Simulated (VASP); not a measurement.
## A VASP 6.6.1 single-point calculation on CuCl

INCAR

```
ISMEAR = -5
LDAUU = 4.0 0
LASPH = .TRUE.
LDAUL = 2 -1
GGA = PE
LDAUJ = 0 0
ENCUT = 520
LMAXMIX = 4
LREAL = .FALSE.
LCHARG = .FALSE.
EDIFF = 1E-7
ISIF = 2
NBANDS = 16
SIGMA = 0.005
LDAUTYPE = 2
IBRION = -1
LDAU = .TRUE.
PREC = Accurate
NELM = 120
LWAVE = .FALSE.
NSW = 0
```

KPOINTS

```
KPOINTS created by Atomic Simulation Environment
0
Gamma
8 8 8
0 0 0
```

POSCAR

```
Cu Cl
 1.0000000000000000
     1.9232029003836533    1.1103617122261045    3.1402775762058930
    -1.9232029003836533    1.1103617122261045    3.1402775762058930
     0.0000000000000000   -2.2207234245022089    3.1402775761882138
 Cu  Cl
   1   1
Cartesian
  0.0000000000000001 -0.0000000000495743  9.3406438957786566
 -0.0000000000000000 -0.0000000000120755  2.2752428585851430
```

The recommended PBE PAW datasets give the neutral cell 18 valence electrons.

Command

```
mpirun -np 1 vasp_std
```

OSZICAR

```
N       E                     dE             d eps       ncg     rms          rms(c)
DAV:   1     0.119531182915E+03    0.11953E+03   -0.85978E+03  2088   0.142E+03
DAV:   2     0.509396782655E+01   -0.11444E+03   -0.10523E+03  2232   0.275E+02
DAV:   3    -0.517499031213E+01   -0.10269E+02   -0.10155E+02  2784   0.844E+01
DAV:   4    -0.540410625999E+01   -0.22912E+00   -0.22897E+00  2408   0.125E+01
DAV:   5    -0.541230857961E+01   -0.82023E-02   -0.82018E-02  2912   0.256E+00    0.396E+00
DAV:   6    -0.534484236959E+01    0.67466E-01   -0.14154E-01  3152   0.115E+01    0.248E+00
DAV:   7    -0.534072066734E+01    0.41217E-02   -0.10239E-01  2816   0.625E+00    0.145E+00
DAV:   8    -0.533954553715E+01    0.11751E-02   -0.96668E-03  2888   0.314E+00    0.495E-01
DAV:   9    -0.534015815375E+01   -0.61262E-03   -0.19130E-03  2952   0.445E-01    0.882E-02
DAV:  10    -0.534029242075E+01   -0.13427E-03   -0.23205E-04  3352   0.328E-01    0.336E-02
DAV:  11    -0.534030445036E+01   -0.12030E-04   -0.56103E-05  2960   0.110E-01    0.282E-02
DAV:  12    -0.534030413161E+01    0.31876E-06   -0.11086E-05  3256   0.476E-02    0.619E-03
DAV:  13    -0.534030436528E+01   -0.23367E-06   -0.74669E-07  3056   0.113E-02    0.957E-04
DAV:  14    -0.534030443210E+01   -0.66819E-07   -0.41744E-08  2184   0.305E-03
   1 F= -.53403044E+01 E0= -.53403044E+01  d E =0.000000E+00
```

From OUTCAR

```
k-points           NKPTS =     65   k-points in BZ     NKDIM =     65   number of bands    NBANDS=     16

   NELECT =      18.0000    total number of electrons

   dimension x,y,z NGX =    30 NGY =   30 NGZ =   30
   dimension x,y,z NGXF=    60 NGYF=   60 NGZF=   60

  energy-cutoff  :      520.00
  volume of cell :       40.24
      direct lattice vectors                 reciprocal lattice vectors
     1.923202900  1.110361712  3.140277576     0.259982969  0.150101237  0.106147729
    -1.923202900  1.110361712  3.140277576    -0.259982969  0.150101237  0.106147729
     0.000000000 -2.220723425  3.140277576     0.000000000 -0.300202474  0.106147729

 k-points in reciprocal lattice and weights: KPOINTS created by Atomic Simulation Env
   0.00000000  0.00000000  0.00000000       0.002
   0.12500000 -0.00000000  0.00000000       0.012
   0.25000000 -0.00000000  0.00000000       0.012
   0.37500000 -0.00000000  0.00000000       0.012
   0.50000000 -0.00000000  0.00000000       0.006
   0.12500000  0.12500000  0.00000000       0.012
   0.25000000  0.12500000  0.00000000       0.023
   0.37500000  0.12500000  0.00000000       0.023
   ...

 E-fermi :   3.0258

 k-point     1 :       0.0000    0.0000    0.0000
  band No.  band energies     occupation
      1     -13.2009      2.00000
      2      -1.4503      2.00000
      3      -1.4503      2.00000
      4      -1.4496      2.00000
      5       1.2709      2.00000
      6       1.2709      2.00000
      7       2.9564      2.00000
      8       2.9567      2.00000
      9       2.9567      2.00000
     10       4.3633      0.00000
     11      10.5910      0.00000
     12      10.5910      0.00000
     13      10.5924      0.00000
     14      15.2906      0.00000
     15      15.2906      0.00000
     16      16.4329      0.00000

 k-point     2 :       0.1250   -0.0000    0.0000
  band No.  band energies     occupation
      1     -13.1441      2.00000
      2      -1.6697      2.00000
      3      -1.4350      2.00000
      4      -1.4345      2.00000
      5       1.2639      2.00000
      6       1.2639      2.00000
      7       2.5659      2.00000
      8       2.8780      2.00000
      9       2.8781      2.00000
     10       4.9876      0.00000
     11      10.2242      0.00000
     12      10.7851      0.00000
     13      10.7862      0.00000
     14      14.7675      0.00000
     15      14.7677      0.00000
     16      16.8565      0.00000

 k-point     3 :       0.2500   -0.0000    0.0000
  band No.  band energies     occupation
      1     -13.0024      2.00000
      2      -2.1505      2.00000
      3      -1.4007      2.00000
      4      -1.4003      2.00000
      5       1.2648      2.00000
      6       1.2648      2.00000
      7       1.9895      2.00000
      8       2.6845      2.00000
      9       2.6846      2.00000
     10       6.0043      0.00000
     11       9.8436      0.00000
     12      11.0601      0.00000
     13      11.0606      0.00000
     14      14.5646      0.00000
     15      14.5655      0.00000
     16      15.9900      0.00000

 ...

  Total        0.0422356      0.0422356      0.0429566      0.0000000     -0.0000000      0.0000000
  in kB        1.6818234      1.6818234      1.7105323      0.0000000     -0.0000000      0.0000000
  external PRESSURE =       1.6913930 kB  Pullay stress =       0.0000000 kB

 POSITION                                       TOTAL-FORCE (eV/Angst)
 -----------------------------------------------------------------------------------
      0.00000     -0.00000      9.34064         0.000000     -0.000000      0.000034
      0.00000     -0.00000      2.27524         0.000000      0.000000     -0.000034
 -----------------------------------------------------------------------------------
    total drift:                                0.000000      0.000000     -0.000054

  FREE ENERGIE OF THE ION-ELECTRON SYSTEM (eV)
  ---------------------------------------------------
  free  energy   TOTEN  =        -5.3403044321 eV

  energy  without entropy=       -5.3403044321  energy(sigma->0) =       -5.34030443
```

It converged. Results: gap between bands v and c on the k mesh 1.41 eV; least direct gap on the k mesh 1.41 eV; pressure 0.2 GPa. Band v is the last that the valence electrons fill when counted band by band, and c is the next.

On sound settings PBE gives a gap of 0.52 eV on its mesh and a pressure of -0.3 GPa for the intended cell.

The run took about 51 s on one core of a shared host (Intel Xeon Platinum 8488C) and held 0.19 GiB at most.
